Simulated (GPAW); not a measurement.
Nb2AsC:

```
CELL_PARAMETERS angstrom
3.35724 0.00000 0.00000
-1.67862 2.90746 0.00000
0.00000 0.00000 11.93196
ATOMIC_POSITIONS crystal
Nb 0.33333 0.66667 0.09467
Nb 0.66667 0.33333 0.59467
Nb 0.66667 0.33333 0.90533
Nb 0.33333 0.66667 0.40533
As 0.33333 0.66667 0.75000
As 0.66667 0.33333 0.25000
C 0.00000 0.00000 0.00000
C 0.00000 0.00000 0.50000
```

The cell comes from a database or a generator and needn't be the stable form of this composition.

Base run:

```yaml
Program: GPAW 26.7.0
Functional: LDA
Potentials_or_basis: the program's PAW data sets (release 1.2.1) made for this functional
Cutoff: 600 eV
Basis: pw
k_mesh: 7 × 7 × 2
Occupations: fermi-dirac, width 0.05 eV
Spin: no spin polarisation
```

Its results: band gap on the k mesh none (metal or under the smearing width); pressure -12.7 GPa; largest force 0.522 eV/Å.

Q: The run is repeated on the same cell with these changes: functional from LDA to PBEsol; potentials or basis from the program's PAW data sets (release 1.2.1) made for this functional to PAW data sets generated in the run's folder for this functional. What comes out?

A: Band gap on the k mesh none (metal or under the smearing width); pressure -8.6 GPa; largest force 0.404 eV/Å.

Caveats: the cutoff is short for stress and forces, so pressures can be off by a GPa or more.

Wall time of the runs with 8 atoms in the input: LDA single point, 2.3 min; PBEsol single point, 2.4 min. They ran on one thread of Arm Neoverse N1. Each time covers all that its run computed. The hosts were shared with other jobs, which can slow a run.
